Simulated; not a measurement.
**Hf$_{2}$Pd, relaxation**

Run with:

```bash
dft run input.yaml --threads 2 --pin off --max-ram 3584MiB --backend cpu --events-out ev --progress --plain --runs-dir out
```

The input file (plane waves):

```yaml
crystal:
  lattice:
    - [0.0, 3.275319, 0.0]
    - [3.275319, 0.0, 0.0]
    - [1.637659, 1.637659, -5.57187]
  atoms:
    - { symbol: Pd, position: [0.0, 0.0, 0.0] }
    - { symbol: Hf, position: [0.33, 0.33, 0.34] }
    - { symbol: Hf, position: [0.67, 0.67, 0.66] }
  symmetry: { tolerance: 0.0003 }
kpoints:
  mp_grid: { grid: [9, 9, 9], shift: [0, 0, 0] }
magnetization:
  spin_polarized: false
scf:
  occupations: { method: fermi_dirac }
  lower_state_search: "off"
hamiltonian:
  pseudopotentials: { kind: paw }
  xc: pbe
basis:
  ecutwfc: 420
  fft_grid_basis: typed
relax:
  max_steps: 40
  cell: { p_target: 0.0 }
  f_tol: 0.03
output:
  forces: true
  stress: true
  eigenvalues: true
  bader: true
  populations: true
  elf: true
  write_potential: true
  volumetric_format: npy
  dos:
    e_range: [-12, 8]
    de: 0.05
    projected: { site_lists: { Hf: [Hf], Pd: [Pd] } }
  write_density: true
checkpoint:
  read: saved_state
```

Origin of the cell: a database entry, scaled a little.

The smearing width isn't typed, so it takes its default of 0.1 eV.

The saved state is a converged single point of the same cell.

Steps («new basis» is an SCF on plane waves selected anew at the same cell):

```csv
step,ΔF (meV/atom),max force component (eV/Å),P (GPa),volume (Å³),SCF iterations,step was
1,0.0,2.364,0.13,59.77,6,accepted
2,-78.0,1.026,-0.92,59.66,8,accepted
3,-101.2,0.094,-1.00,59.42,7,accepted
4,-102.2,0.024,0.01,58.94,7,accepted
5,-102.4,0.015,0.07,58.89,6,accepted
6,-102.5,0.000,0.00,58.91,6,accepted
7,-102.4,0.000,0.00,58.91,6,new basis
```

Step 1, with forces in eV/Å:

```xyz
3
Lattice="0.000 3.275 0.000 3.275 0.000 0.000 1.638 1.638 -5.572" Properties=species:S:1:pos:R:3:forces:R:3 pbc="T T T" step=1
Pd    0.000    0.000    0.000    0.000    0.000    0.000
Hf    1.638    1.638   -1.894    0.000    0.000    2.364
Hf    3.275    3.275   -3.677    0.000    0.000   -2.364
```

Step 2, with forces in eV/Å:

```xyz
3
Lattice="0.000 3.275 0.000 3.275 0.000 0.000 1.638 1.638 -5.561" Properties=species:S:1:pos:R:3:forces:R:3 pbc="T T T" step=2
Pd    0.000    0.000    0.000    0.000    0.000    0.000
Hf    1.638    1.638   -1.696    0.000    0.000   -1.026
Hf    3.275    3.275   -3.865    0.000    0.000    1.026
```

Step 3, with forces in eV/Å:

```xyz
3
Lattice="0.000 3.280 0.000 3.280 0.000 0.000 1.640 1.640 -5.523" Properties=species:S:1:pos:R:3:forces:R:3 pbc="T T T" step=3
Pd    0.000    0.000    0.000    0.000    0.000    0.000
Hf    1.640    1.640   -1.742    0.000    0.000   -0.094
Hf    3.280    3.280   -3.781    0.000    0.000    0.094
```

Step 4, with forces in eV/Å:

```xyz
3
Lattice="0.000 3.279 0.000 3.279 0.000 0.000 1.639 1.639 -5.482" Properties=species:S:1:pos:R:3:forces:R:3 pbc="T T T" step=4
Pd    0.000    0.000    0.000    0.000    0.000    0.000
Hf    1.639    1.639   -1.736    0.000    0.000    0.024
Hf    3.279    3.279   -3.746    0.000    0.000   -0.024
```

Step 7, with forces in eV/Å:

```xyz
3
Lattice="0.000 3.290 0.000 3.290 0.000 0.000 1.645 1.645 -5.443" Properties=species:S:1:pos:R:3:forces:R:3 pbc="T T T" step=7
Pd    0.000    0.000    0.000    0.000    0.000    0.000
Hf    1.645    1.645   -1.722    0.000    0.000    0.000
Hf    3.290    3.290   -3.721    0.000    0.000    0.000
```

```yaml
Free_energy_lowered_by: 102.4 meV/atom
Volume_change: -1.45 %
Final_pressure: 0.00 GPa
Relaxation_steps_listed: 7
Formation_energy_elements_under_the_same_functional_gases_as_molecules_uncorrected: -0.510 eV/atom
Gap_on_the_mesh: none (metal)
```

Caveats: no moments, though an odd count or open d shells may carry them; no spin-orbit coupling, though heavy elements are present; the relaxation held the start's symmetry, so the end may be a saddle point.

It ran for 41 s on 2 threads of AMD EPYC 7B13 (Zen 3), on a shared host, peak memory 0.54 GiB, from a saved density.
